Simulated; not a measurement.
**AgI: the effect of functional**

AgI:

```xyz
2
Lattice="0.0000 3.1928 3.1928 3.1928 0.0000 3.1928 3.1928 3.1928 0.0000" Properties=species:S:1:pos:R:3 pbc="T T T"
I     4.7891    4.7891    4.7891
Ag    0.0000    0.0000    0.0000
```

Measurements of this composition are mostly on another form, of space group No. 229.

The cell isn't the ideal one: volume scaled by 0.96.

Alike in all runs:

* Program: an electronic-structure code
* Task: single point
* Potentials or basis: built-in PAW
* k mesh: 7 × 7 × 7
* Occupations: fermi-dirac, width 0.05 eV
* Spin: no spin polarisation

| functional | cutoff | gap on the mesh (eV) | pressure (GPa) |
| --- | --- | --- | --- |
| LDA | 420 eV (not typed: the program's choice for these potentials) | 1.06 | -0.7 |
| PBEsol | 420 eV (not typed: the program's choice for these potentials) | 1.19 | 1.1 |
| r2SCAN | 500 eV (not typed: the program's choice for these potentials) | ? | ? |

**Question.** What does the run with functional r2SCAN give?

**Answer.** gap on the mesh 1.82 eV; pressure 3.3 GPa.

Caveats: odd divisions of the mesh miss points on the zone boundary, where band edges often lie, so the gap on the mesh can be too wide; spin-orbit coupling is left out, which moves the levels of the heavy elements; the PAW data sets come from PBE, with cores solved anew for the run's functional, which leaves a small shift of forces and pressure.

Runs at the PBE level aren't shown here.

Wall times with 2 atoms in the input: PBEsol single point, 6.2 s; LDA single point, 6.6 s; r2SCAN single point, 8.8 s. They ran on 2 threads of Intel Xeon at 2.5 GHz (Skylake/Cascade Lake). Launch command: `dft run input.yaml --threads 2 --pin off --max-ram 5632MiB --backend cpu --events-out ev --progress --plain --runs-dir out`. The times give a sense of scale, and aren't a controlled comparison. The hosts were shared, and the program was a development build.
